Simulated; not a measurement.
Crystal: SnS2 (Berndtite-2T).

```
Sn S
1.0
     3.63900    0.00000    0.00000
    -1.81950    3.15147    0.00000
     0.00000    0.00000    5.86800
Sn S
1 2
Direct
  0.00000 0.00000 0.00000
  0.66667 0.33333 0.75000
  0.33333 0.66667 0.25000
```

```yaml
Program: an electronic-structure code
Task: relaxation of cell and atoms
Functional: RPBE
Potentials_or_basis: built-in PAW
Cutoff: "420 eV (not typed: the program's choice for these potentials)"
k_mesh: 8 × 8 × 5
Occupations: fermi-dirac, width 0.05 eV
Spin: no spin polarisation
```

At the start: volume 22.43 Å³/atom.

Q: Where does the relaxation end?

A: It ends after 14 steps and the volume is 31.06 Å³/atom (+38.5 %); space group P-3m1 (No. 164, to 0.05 Å).

Step by step:
| step | energy change (eV) | largest force (eV/Å) | volume (Å³) |
| --- | --- | --- | --- |
| 1 | 0.0000 | 0.2818 | 67.30 |
| 2 | -0.1367 | 0.1134 | 76.70 |
| 3 | -0.1706 | 0.0247 | 78.33 |
| 4 | -0.1936 | 0.0013 | 80.84 |
| 5 | -0.2012 | 0.0479 | 84.04 |
| 6 | -0.2014 | 0.0313 | 84.88 |
| 7 | -0.2016 | 0.0009 | 84.69 |
| 8 | -0.2152 | 0.0054 | 84.69 |
| 9 | -0.2202 | 0.0200 | 87.06 |
| 10 | -0.2232 | 0.0317 | 90.45 |
| 11 | -0.2235 | 0.0098 | 92.25 |
| 12 | -0.2234 | 0.0027 | 93.05 |
| 13 | -0.2234 | 0.0002 | 93.19 |
| 14 | -0.2259 | 0.0016 | 93.19 |

Final structure:
```
CELL_PARAMETERS angstrom
3.73975 0.00000 0.00000
-1.86987 3.23872 0.00000
0.00000 0.00000 7.69410
ATOMIC_POSITIONS crystal
Sn 0.00000 0.00000 0.00000
S 0.66667 0.33333 0.80768
S 0.33333 0.66667 0.19232
```

Caveat: the volume moved by over 15 %; the plane-wave basis is chosen anew once the cell has moved, so the energies of steps on either side of that aren't comparable; this functional lacks dispersion, which binds the layers, so the pressure and a relaxed spacing across them are unreliable, and here the layers came unbound; the volume moved by +38 % from the deposited cell, more than functionals usually miss; the PAW data sets come from PBE, with cores solved anew for the run's functional, which leaves a small shift of forces and pressure.

The RPBE cell relaxation behind this (3 atoms in its input) took 59 s (wall time) on 2 threads of Intel Xeon at 2.5 GHz (Skylake/Cascade Lake), with a peak memory of 0.42 GiB. Command: `dft run input.yaml --threads 2 --pin off --max-ram 5632MiB --backend cpu --events-out ev --progress --plain --runs-dir out`. The host was shared with other jobs. The program was a development build.
